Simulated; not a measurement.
Level of theory: DFT PBE, scalar-relativistic, plane waves, PAW. All cells share a 420 eV cutoff and Γ-centred k meshes spaced at most about 0.3 Å⁻¹ (2π included). No spin polarisation.

These are static total energies at zero pressure.

**Question.** Which of these relaxed structures of BBr3 is the lowest in energy?
1.

```
B Br
1.0
     4.39095    0.00000    0.00000
     0.00000    4.39095    0.00000
     0.00000    0.00000    8.16636
B Br
1 3
Direct
  0.00000 0.00000 0.50000
  0.00000 0.00000 0.72416
  0.00000 0.00000 0.27584
  0.50000 0.50000 0.50000
```

2.

```
B Br
1.0
     6.98404    0.00000    0.00000
    -3.49202    6.04836    0.00000
     0.00000    0.00000    7.70839
B Br
2 6
Cartesian
  0.0000 4.0322 1.9271
  3.4920 2.0161 5.7813
  -0.7849 2.2924 1.9271
  4.6063 0.4664 5.7813
  1.5928 1.8260 5.7813
  1.8992 4.2224 1.9271
  -1.1143 5.5819 1.9271
  4.2770 3.7560 5.7813
```

**Answer.** 2. The other, cell 1, lies 0.58 eV/atom higher. Forms: cell 2 P6_3/m; cell 1 P4/mmm. Counting Br atoms around B (those within 1.25 times the shortest such distance or 1.15 times the sum of covalent radii): cell 2 has B 3; cell 1 has B 2. Origin: cell 1, invented; cell 2, reached from a Materials Project cell.

Weakly bound directions are ill-defined at this level, which has no dispersion term (P6_3/m, P4/mmm), and this can change margins and order among such cells. Cells relaxed within their symmetry can be saddle points. Some structure types and database cells were kept out of the candidates from the start, so a known form may be missing.
